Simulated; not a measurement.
TiPd under changes of volume

One of the cells (16.079 Å³/atom); the others are scaled copies at fixed shape and fractional positions:

```
CELL_PARAMETERS angstrom
3.18000 0.00000 0.00000
0.00000 3.18000 0.00000
0.00000 0.00000 3.18000
ATOMIC_POSITIONS crystal
Pd 0.00000 0.00000 0.00000
Ti 0.50000 0.50000 0.50000
```

```yaml
Program: an electronic-structure code
Functional: r2SCAN
Potentials_or_basis: built-in PAW
Cutoff: "500 eV (not typed: the program's choice for these potentials)"
k_mesh: 8 × 8 × 8
Occupations: fermi-dirac, width 0.05 eV
Spin: no spin polarisation
```

| volume (Å³/atom) | energy over the lowest point (meV/atom) | pressure (GPa) |
| --- | --- | --- |
| 15.114 | ? | ? |
| 15.436 | 2.69 | 3.2 |
| 15.757 | 0.00 | -0.4 |
| 16.079 | 3.97 | -3.5 |
| 16.400 | 13.97 | -6.3 |
| 16.722 | 29.30 | -8.9 |
| 17.043 | 49.38 | -11.1 |

Question: What does the run at 15.114 Å³/atom give?

Answer: Energy over the lowest point 12.94 meV/atom; pressure 7.1 GPa.

Worked out: A Birch-Murnaghan fit of order 3 (a polynomial in V^(-2/3)) to the other rows has its minimum at 15.72 Å³/atom with B0 = V·E''(V) = 165 GPa and B' = 4.5. It gives 12.92 meV/atom at 15.114 Å³/atom, against the run's 12.94, and -dE/dV = 7.1 GPa, against 7.1.

Energies are extrapolated to zero smearing.

Caveats: the PAW data sets come from PBE, with cores solved anew for the run's functional, which leaves a small shift of forces and pressure.

Run times: 7 timed runs behind this (r2SCAN single point; inputs of 2 atoms) took 5.4 to 9.3 s of wall time each (median 7.5 s), on 2 threads of Intel Xeon at 2.5 GHz (Skylake/Cascade Lake). Launch command: `dft run input.yaml --threads 2 --pin off --max-ram 5632MiB --backend cpu --events-out ev --progress --plain --runs-dir out`. The hosts were shared, so the times are rough. The program was a development build.
